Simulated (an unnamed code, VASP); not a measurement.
## TiSi: VASP beside the unnamed code

```xyz
2
Lattice="3.7989 0.0000 0.0000 0.0000 1.8067 2.1395 0.0000 -1.8067 2.1395" Properties=species:S:1:pos:R:3 pbc="T T T"
Ti    0.0000    0.0000    0.1919
Si    1.8995    0.0000    2.3819
```

The cell comes from a database or a generator and needn't be the stable form of this composition.

Alike in both runs: task band structure; functional PBE; k mesh 7 × 10 × 10; occupations fermi-dirac, width 0.05 eV; no spin polarisation.

|  | VASP | unnamed code |
| --- | --- | --- |
| version | VASP 6.6.1 | unnamed code |
| potentials or method | VASP PAW PBE potentials, release 64 (Ti, Si) | unnamed-code PAW |
| plane-wave cutoff (eV) | 600 | 420 |
| valence electrons in the cell | 8 | 16 |

```tsv
	VASP	unnamed code	unnamed code less VASP
gap on the k mesh at the Fermi level (eV)	none	none	-
pressure (GPa)	-0.6	-0.1	+0.46
largest component of the traceless stress (GPa)	1.35	1.03	-0.326
rms of the force components (eV/Å)	0.026	0.026	-0.0002
```

Atom by atom the forces differ by 0.000 eV/Å (rms over components). A gap of «none» marks a metal or a gap that the smearing closes. The two sets of potentials don't hold the same shells in valence.

Cost of the runs:

|  | VASP | unnamed code |
| --- | --- | --- |
| wall time | not given | 5.3 s |
| run on | 1 core | 2 threads |
| processor | Intel Xeon Platinum 8488C (Sapphire Rapids) | Arm Neoverse V1 |
| launch command | `mpirun -np 1 vasp_std > vasp.out` | `dft run input.yaml --threads 2 --pin off --max-ram 5632MiB --backend cpu --events-out ev --progress --plain --runs-dir out` |

Each run was timed once on a shared host, so it is rough. A time includes anything else that the run computed. The unnamed code was a development build. These times show the scale of the cost.
